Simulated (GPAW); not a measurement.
Input of a GPAW 26.7.0 run:

Contents of run.py:

```python
from ase import Atoms
from ase.dft.bandgap import bandgap
from ase.io import write
from ase.units import GPa
from gpaw import GPAW, PW

atoms = Atoms(['Se', 'Be'],
              cell=[[0.0, 2.535, 2.535],
                    [2.535, 0.0, 2.535],
                    [2.535, 2.535, 0.0]],
              scaled_positions=[[0.75, 0.75, 0.75],
                                [0.0, 0.0, 0.0]],
              pbc=True)

calc = GPAW(mode=PW(650),
            xc='PBE',
            kpts={'size': (7, 7, 7), 'gamma': True},
            occupations={'name': 'fermi-dirac', 'width': 0.05},
            nbands=11,
            maxiter=120,
            txt='gpaw.txt')
atoms.calc = calc
energy = atoms.get_potential_energy()
forces = atoms.get_forces()
stress = atoms.get_stress()
calc.write('gs.gpw')
write('result.traj', atoms)
print(f'Energy: {energy:.6f} eV')
print('Forces (eV/A):')
print(forces.round(4))
print('Stress (GPa):', (stress / GPa).round(3))
print('Fermi level:', round(calc.get_fermi_level(), 4), 'eV')
print(f'Gap: {bandgap(calc)[0]:.4f} eV, direct: {bandgap(calc, direct=True)[0]:.4f} eV')
```

Potentials or basis: GPAW PAW data sets (gpaw-data 1.2.1), pw.

Run with:

```bash
$ OMP_NUM_THREADS=1 python run.py
```

(1) Predict the pressure.

(2) Estimate the band gap on the k mesh.

## Answers

(1) 6.0 GPa.

(2) 2.66 eV, indirect (least direct gap 4.70 eV).

Caveat: the cutoff is short for stress and forces, so pressures can be off by a GPa or more; an odd mesh through Γ misses points on the zone boundary, where band edges often lie.

Time and hardware: a run of the PBE single point behind this (2 atoms in its input) took 3.1 s on one thread of AMD EPYC 9B45 (Zen 5). The host was shared with other jobs, which can slow a run.
